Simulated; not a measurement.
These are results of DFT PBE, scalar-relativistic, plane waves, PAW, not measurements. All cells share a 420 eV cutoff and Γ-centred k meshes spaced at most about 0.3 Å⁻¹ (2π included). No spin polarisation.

All energies are static (0 K, no zero-point motion).

Two forms of CdI2 were relaxed alike.

A.

```
CELL_PARAMETERS angstrom
4.33016 0.00000 0.00000
-2.16508 3.75003 0.00000
0.00000 0.00000 15.61701
ATOMIC_POSITIONS crystal
Cd 0.33333 0.66667 0.50000
Cd 0.66667 0.33333 0.00000
I 0.00000 0.00000 0.61004
I 0.00000 0.00000 0.11004
I 0.66667 0.33333 0.38996
I 0.33333 0.66667 0.88996
```

B.

```
CELL_PARAMETERS angstrom
2.16553 1.25027 7.83655
-2.16553 1.25027 7.83655
0.00000 -2.50054 7.83655
ATOMIC_POSITIONS crystal
Cd 0.00000 0.00000 0.00000
I 0.73974 0.73974 0.73974
I 0.26027 0.26027 0.26027
```

Question: Which is lower in energy, and by how much?

Answer: They are level within the accuracy (under 1 meV/atom apart). A has space group P6_3mc (No. 186), 42.3 Å³/atom and a gap of 2.45 eV on its mesh; B has the cadmium chloride type, space group R-3m (No. 166), 42.4 Å³/atom and a gap of 2.36 eV. Counting I atoms around Cd (those within 1.25 times the shortest such distance or 1.15 times the sum of covalent radii), A and B both have Cd 6. Origin: A, reached from a cell as deposited in COD, among other starts; B, invented. Shaken at random and relaxed again, B came back. The lowest form computed isn't among them: it has the cadmium iodide type, space group P-3m1 (No. 164), 42.2 Å³/atom, is reached from a Materials Project cell and lies under 1 meV/atom below the best shown. Checks on B: phonons real on a 2×2×2 q mesh, imaginary between its points (to 12i cm⁻¹, which can come from the interpolation).

No dispersion correction is applied, so the spacing and binding between layers, chains or molecules are poorly described (P6_3mc, R-3m), and this can change margins and order among such cells. These runs have no spin–orbit coupling, which can matter for I. Kohn–Sham gaps at this level usually fall short of measured ones. The missing spin–orbit coupling can work the other way here. Cells without such a test can be saddle points. Some structure types and database cells were kept out of the candidates from the start, so a known form may be missing.
